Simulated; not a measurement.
## GdTiGe

Computed with an electronic-structure code (plane waves, PAW, 420 eV cutoff): PBE, scalar-relativistic, collinear spin, 8×8×4 k-mesh, Gaussian smearing of 0.05 eV; PAW files: the program's generated set soft_2.

```
Gd Ti Ge
1.0
     4.07000    0.00000    0.00000
     0.00000    4.07000    0.00000
     0.00000    0.00000    7.80811
Gd Ti Ge
2 2 2
Cartesian
  2.0350 0.0000 5.1043
  0.0000 2.0350 2.7038
  0.0000 0.0000 0.0000
  2.0350 2.0350 0.0000
  2.0350 0.0000 1.8479
  0.0000 2.0350 5.9602
```

The chain of runs began from a cell as deposited in COD, expanded in volume.

Magnetic state: ferromagnetic, site spin moments Gd 7.12; Ti -0.48 μB.

**Question.** Which orbitals carry the states at the Fermi level, and how many states are there?

**Answer.** Within 0.1 eV of it: Ti 3d 58 %, Gd 5d 26 %, Ge 4p 10 % (shares among the projected shells). The Fermi level sits on a steep edge: the density of states is 6.8, 3.9 and 2.7 states/eV per cell at −0.1, 0 and +0.1 eV.

Density of states (tetrahedra, averaged over 0.4 eV; states/eV per cell of 6 atoms; energy in eV from the Fermi level; projections on Löwdin-orthogonalised atomic orbitals, summed over sites):

| E | total | Gd 4f up | Gd 4f down | Ti 3d down | Ti 3d up | Ge 4p | Gd 5d up | Gd 5d down |
| --- | --- | --- | --- | --- | --- | --- | --- | --- |
| -4.45 | 35.0 | 34.7 | 0.0 | 0.0 | 0.0 | 0.1 | 0.0 | 0.0 |
| -4.05 | 0.2 | 0.0 | 0.0 | 0.0 | 0.0 | 0.1 | 0.0 | 0.0 |
| -3.65 | 2.4 | 0.1 | 0.0 | 0.1 | 0.1 | 1.0 | 0.3 | 0.1 |
| -3.25 | 4.7 | 0.1 | 0.0 | 0.4 | 0.2 | 2.0 | 0.4 | 0.4 |
| -2.85 | 2.3 | 0.0 | 0.0 | 0.3 | 0.2 | 1.0 | 0.2 | 0.1 |
| -2.45 | 2.7 | 0.0 | 0.0 | 0.3 | 0.3 | 1.2 | 0.3 | 0.1 |
| -2.05 | 4.2 | 0.0 | 0.0 | 0.5 | 0.3 | 2.0 | 0.5 | 0.4 |
| -1.65 | 8.7 | 0.0 | 0.1 | 1.2 | 0.9 | 4.5 | 0.9 | 0.7 |
| -1.25 | 3.4 | 0.0 | 0.0 | 0.4 | 0.4 | 1.6 | 0.5 | 0.3 |
| -0.85 | 1.7 | 0.0 | 0.0 | 0.6 | 0.2 | 0.4 | 0.2 | 0.2 |
| -0.45 | 10.7 | 0.0 | 0.2 | 3.4 | 2.0 | 1.0 | 2.3 | 0.8 |
| -0.05 | 5.1 | 0.0 | 0.2 | 1.7 | 1.2 | 0.5 | 1.0 | 0.3 |
| 0.35 | 4.7 | 0.0 | 0.3 | 0.7 | 2.0 | 0.2 | 0.6 | 0.5 |
| 0.75 | 21.8 | 0.0 | 16.2 | 1.4 | 1.3 | 0.2 | 0.6 | 1.5 |
| 1.15 | 20.8 | 0.0 | 16.5 | 1.3 | 1.0 | 0.3 | 0.8 | 0.9 |
| 1.55 | 6.0 | 0.0 | 0.6 | 1.8 | 1.6 | 0.3 | 0.9 | 0.6 |
| 1.95 | 8.4 | 0.0 | 0.3 | 3.2 | 2.6 | 0.3 | 0.7 | 0.8 |
| 2.35 | 7.1 | 0.0 | 0.1 | 2.0 | 3.1 | 0.2 | 0.8 | 0.5 |
| 2.75 | 4.7 | 0.0 | 0.1 | 1.1 | 1.3 | 0.2 | 0.7 | 0.8 |
| 3.15 | 5.6 | 0.0 | 0.1 | 1.1 | 1.3 | 0.3 | 1.3 | 0.9 |
| 3.55 | 5.5 | 0.0 | 0.0 | 0.9 | 1.1 | 0.4 | 1.6 | 0.8 |
| 3.95 | 6.2 | 0.0 | 0.0 | 0.4 | 1.1 | 0.6 | 2.3 | 1.0 |

Without a U the 4f levels of Gd lie too near the Fermi level, so their share of the states there, and what hangs on it, is overstated. These numbers lack spin–orbit coupling. The run wasn't fully tested for a lower electronic state. Site moments are of spin, integrated over atomic spheres.

Timing: the run behind this (6 atoms in its input, 2 SCF iterations) needed 70 s of wall time on 4 threads of Intel Xeon Platinum 8259CL (Skylake/Cascade Lake), with a peak memory of 1.7 GiB. Launch command: `dft run input.yaml --threads 4 --pin off --max-ram 8192MiB --backend cpu --events-out ev --progress --plain --runs-dir out`. The host was shared, so the time is rough. The program was a development build.
